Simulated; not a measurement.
# BaFeO3: band structure with PBE

Crystal: BaFeO3.

```
Ba Fe O
1.0
     4.02000    0.00000    0.00000
     0.00000    4.02000    0.00000
     0.00000    0.00000    4.02000
Ba Fe O
1 1 3
Direct
  0.00000 0.00000 0.00000
  0.50000 0.50000 0.50000
  0.50000 0.00000 0.50000
  0.00000 0.50000 0.50000
  0.50000 0.50000 0.00000
```

```
Program                             : unnamed code
Task                                : band structure
Functional                          : PBE
Potentials or basis                 : built-in PAW
Cutoff                              : 420 eV (not typed: the program's choice for these potentials)
k mesh                              : 7 × 7 × 7
Occupations                         : fermi-dirac, width 0.05 eV
Spin                                : collinear spin, ferromagnetic start
Starting moments                    : [0.0, 3.0, 0.0, 0.0, 0.0] μB
Path                                : [["G", "X", "M", "G", "R", "X"], ["M", "R"]]
Points for each segment of the path : 14
```

```json
{"Pressure": "-5.9 GPa", "Band gap on the k mesh": "none (metal or under the smearing width)", "Net moment": "3.86 μB per cell", "Absolute moment": "3.93 μB per cell", "Site moments": "Ba +0.01; Fe +3.01; O +0.18 μB"}
```

Levels at the corners of the path, in eV from the Fermi level:
Spin up:
```tsv
point	band 22	band 23	band 24	band 25	band 26	band 27
Γ	-1.69	-0.79	-0.79	-0.79	4.89	4.89
X	-1.45	-0.85	-0.85	-0.07	6.75	7.31
M	-1.27	-1.27	-0.72	2.01	7.51	7.84
Γ	-1.69	-0.79	-0.79	-0.79	4.89	4.89
R	-0.68	-0.68	2.02	2.02	6.35	6.35
X	-1.45	-0.85	-0.85	-0.07	6.75	7.31
M	-1.27	-1.27	-0.72	2.01	7.51	7.84
R	-0.68	-0.68	2.02	2.02	6.35	6.35
```
Spin down:
```csv
point,band 18,band 19,band 20,band 21,band 22,band 23
Γ,-0.48,-0.48,-0.48,-0.26,-0.26,-0.26
X,-2.01,-1.17,-1.17,-0.21,0.55,1.12
M,-1.10,-1.10,-0.29,1.04,1.04,1.19
Γ,-0.48,-0.48,-0.48,-0.26,-0.26,-0.26
R,-0.24,-0.24,-0.24,1.49,1.49,1.49
X,-2.01,-1.17,-1.17,-0.21,0.55,1.12
M,-1.10,-1.10,-0.29,1.04,1.04,1.19
R,-0.24,-0.24,-0.24,1.49,1.49,1.49
```

It took 15 s on 2 threads of Arm Neoverse V1, on a shared host, peak memory 0.43 GiB.

Caveat: the pressure holds a Pulay correction of +0.6 GPa for the finite cutoff; spin-orbit coupling is left out, which moves the levels of the heavy elements; a cell with one magnetic atom can't hold antiferromagnetic order, which such compounds often take; semilocal functionals often make such compounds metallic where correlation or magnetic order opens a gap, which also shifts bond lengths. With open d or f shells a metallic result of PBE can be an artefact of self-interaction; +U or a hybrid may open a gap.
